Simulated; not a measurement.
## ZrGeTe: single run

Run with:

```bash
dft run input.yaml --threads 1 --pin off --max-ram 2560MiB --backend cpu --events-out ev --progress --plain --runs-dir out
```

input.yaml:

```yaml
crystal:
  lattice:
    - [3.842354, 0.0, 0.0]
    - [0.0, 3.842354, 0.0]
    - [0.0, 0.0, 8.627739]
  atoms:
    - { symbol: Zr, position: [0.0, 0.5, 0.244] }
    - { symbol: Zr, position: [0.5, 0.0, 0.756] }
    - { symbol: Te, position: [0.0, 0.5, 0.623] }
    - { symbol: Te, position: [0.5, 0.0, 0.377] }
    - { symbol: Ge, position: [0.0, 0.0, 0.0] }
    - { symbol: Ge, position: [0.5, 0.5, 0.0] }
  symmetry: { tolerance: 0.0003 }
kpoints:
  mp_grid: { grid: [5, 5, 2], shift: [0, 0, 0] }
magnetization:
  spin_polarized: false
scf:
  occupations: { method: fermi_dirac }
  convergence: { dr2_threshold: 1.0e-09 }
hamiltonian:
  pseudopotentials: { kind: paw }
  xc: pbe
basis:
  ecutwfc: 420
output:
  forces: true
  stress: true
  eigenvalues: true
```

Origin of the cell: a database entry, scaled a little.

The smearing width isn't typed, so it takes its default of 0.1 eV.

Output (shortened):

```
SCF iter   1: F=—  HF=-30922.256120 eV  Δρ=3.82e-3  dr2=7.26e-2
SCF iter   2: F=—  HF=-30922.253418 eV  Δρ=2.33e-3  dr2=3.56e-2
SCF iter   3: F=—  HF=-30922.251407 eV  Δρ=7.24e-4  dr2=2.74e-3
SCF iter   4: F=—  HF=-30922.250884 eV  Δρ=3.77e-4  dr2=3.66e-4
SCF iter   5: F=—  HF=-30922.250857 eV  Δρ=1.56e-4  dr2=7.75e-5
SCF iter   6: F=—  HF=-30922.250894 eV  Δρ=6.94e-5  dr2=1.19e-5
SCF iter   7: F=—  HF=-30922.250891 eV  Δρ=2.19e-5  dr2=8.07e-7
SCF iter   8: F=—  HF=-30922.250893 eV  Δρ=5.36e-6  dr2=4.44e-8
SCF iter   9: F=—  HF=-30922.250893 eV  Δρ=1.66e-6  dr2=3.06e-9
SCF iter  10: F=-30922.250893 eV  HF=-30922.250893 eV  Δρ=4.01e-7  dr2=2.01e-10
SCF 1 converged in 10 iterations: F = -30922.250893 eV  dr2 = 2.01e-10
SCF converged after 10 iterations
Free energy (F): -30922.250893 eV
Harris-Foulkes:  -30922.250893 eV  (|F-HF|=1.60e-10)
Internal energy: -30922.174343 eV  (E = F + TS)
E sigma→0 (E₀):  -30922.212618 eV
Entropy (-TS):   -0.076549 eV (-12.758 meV/atom)
Fermi energy:    13.986070 eV
--- Per-component energies (eV) ---
  E_band       = -725.608427
  E_kinetic    = 1257.398736
  E_local      = -7534.415142  (includes V_loc(G=0)·N_el)
  E_nonlocal   = 376.046364
  E_hartree    = 3724.523472
  E_xc         = -728.361072
  E_vxc        = -726.858904  (∫ρ·V_xc dr)
  E_paw        = -19272.899297  (= ΣΔE_a)
  E_vpaw       = -1546.826918  (= ΣTr[D̂ρ^β])
  E_aug_tail   = 0.000229  (compensation charges beyond the density's cutoff)
  E_ewald      = -8744.467634
  E_smearing   = -0.076549  (= −TS)
  Σ components = -30922.250893   (vs F -30922.250893, Δ=0.00e0)
--- Forces (eV/Å), atoms counted from 1 ---
  atom   1  Zr     0.000000     0.000000     0.392680
  atom   2  Zr     0.000000     0.000000    -0.392680
  atom   3  Te     0.000000     0.000000    -0.019120
  atom   4  Te     0.000000     0.000000     0.019120
  atom   5  Ge     0.000000     0.000000    -0.000000
  atom   6  Ge     0.000000     0.000000     0.000000
  max |Σ_I F_I| component: 5.20e-18 eV/Å
--- Stress (GPa, compression-positive) ---
        3.292881       0.000000       0.000000
        0.000000       3.292881       0.000000
        0.000000       0.000000       4.929819
  P = ⅓ Tr σ = 3.8385 GPa (38.385 kbar)
```

Caveats: no moments, though an odd count or open d shells may carry them; no spin-orbit coupling, though heavy elements are present; the SCF threshold is looser than advised for a stress; the k mesh is coarse if the cell is a metal.

It ran for 10 s on 1 thread of Arm Neoverse N1, with other jobs on the host, peak memory 0.42 GiB, from the program's own first density.
